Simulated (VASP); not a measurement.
**KNbO3: atomic charges with PBE**

The system is KNbO3.

```
CELL_PARAMETERS angstrom
3.99600 0.00000 0.00000
0.00000 3.99600 0.00000
0.00000 0.00000 4.06300
ATOMIC_POSITIONS crystal
Nb 0.50000 0.50000 0.50000
K 0.00000 0.00000 0.01800
O 0.00000 0.50000 0.54000
O 0.50000 0.00000 0.54000
O 0.50000 0.50000 0.04400
```

Measurements of this composition are mostly on another form, of space group No. 38.

```
Program                : VASP 6.6.1
Task                   : atomic charges
Functional             : PBE
Potentials or basis    : VASP PAW PBE potentials, release 64 (Nb_sv, K_sv, O)
Cutoff                 : 520 eV
k mesh                 : 7 × 7 × 7
Occupations            : gaussian, width 0.02 eV
Spin                   : no spin polarisation
Further INCAR settings : ALGO = Normal; EDIFF = 1e-06
```

```json
{
  "Pressure": "3.2 GPa",
  "Largest force": "0.189 eV/Å",
  "Band gap on the k mesh": "1.66 eV, indirect (least direct gap 2.43 eV)",
  "Valence electrons inside the program's atomic spheres": "Nb 10.39; K 7.61; O 5.06"
}
```

Forces in eV/Å, atoms in the order of the input:
```
Nb   0.000  0.000  0.189
K    0.000  0.000 -0.019
O    0.000  0.000 -0.020
O    0.000  0.000 -0.020
O    0.000  0.000 -0.130
```

Stress tensor (GPa, compression positive):
```
2.29 0.00 0.00
0.00 2.29 0.00
0.00 0.00 5.05
```

Levels at points of the mesh, in eV from the valence-band top:
| k point | band 17 | band 18 | band 19 | band 20 | band 21 | band 22 | band 23 | band 24 |
| --- | --- | --- | --- | --- | --- | --- | --- | --- |
| (0.00, 0.00, 0.00) | -1.09 | -0.98 | -0.76 | -0.76 | 1.66 | 2.32 | 2.32 | 5.54 |

It took 41 s on 1 thread of Intel(R) Xeon(R) Platinum 8488C (Sapphire Rapids) (shared host), peak memory 0.21 GiB.

Caveat: an odd mesh through Γ misses points on the zone boundary, where band edges often lie.
